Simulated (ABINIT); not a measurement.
LuH2:

```
Lu H
1.0
     0.00000    2.51650    2.51650
     2.51650    0.00000    2.51650
     2.51650    2.51650    0.00000
Lu H
1 2
Direct
  0.00000 0.00000 0.00000
  0.75000 0.75000 0.75000
  0.25000 0.25000 0.25000
```

Base run:

- Program: ABINIT 10.8.3 (patched build)
- Functional: AM05
- Potentials or basis: JTH PAW PBE v2.0
- Cutoff: 816 eV
- k mesh: 9 × 9 × 9
- Occupations: fermi-dirac, width 0.05 eV
- Spin: no spin polarisation

Its results: band gap on the k mesh none (metal or under the smearing width); pressure -3.5 GPa.

After a change of settings the same cell gave: band gap on the k mesh none (metal or under the smearing width); pressure -0.5 GPa. Which change was it?
A. functional from AM05 to BP86
B. functional from AM05 to BLYP
C. functional from AM05 to PBEsol
D. functional from AM05 to PBE; potentials or basis from JTH PAW PBE v2.0 to PseudoDojo NC SR PBE v0.4 lanthanides 3+ (4f in core; v0.4.1 standard for the other elements); cutoff from 816 eV to 980 eV; valence electrons from 27 to 13

A.

Caveats: the PAW data sets were made with another functional, which shifts forces and pressure a little; spin-orbit coupling is left out, which moves the levels of the heavy elements.

Time and hardware: 9 timed runs behind this (inputs of 3 atoms) needed 38 s to 5.4 min of wall time each (median 4.5 min), on one thread of Arm Neoverse V1. Of these: PBE single point (2 runs), 38 to 47 s each; BLYP band structure, 5.4 min. The times give a sense of scale, and aren't a controlled comparison. The hosts were shared with other jobs, which can slow a run.
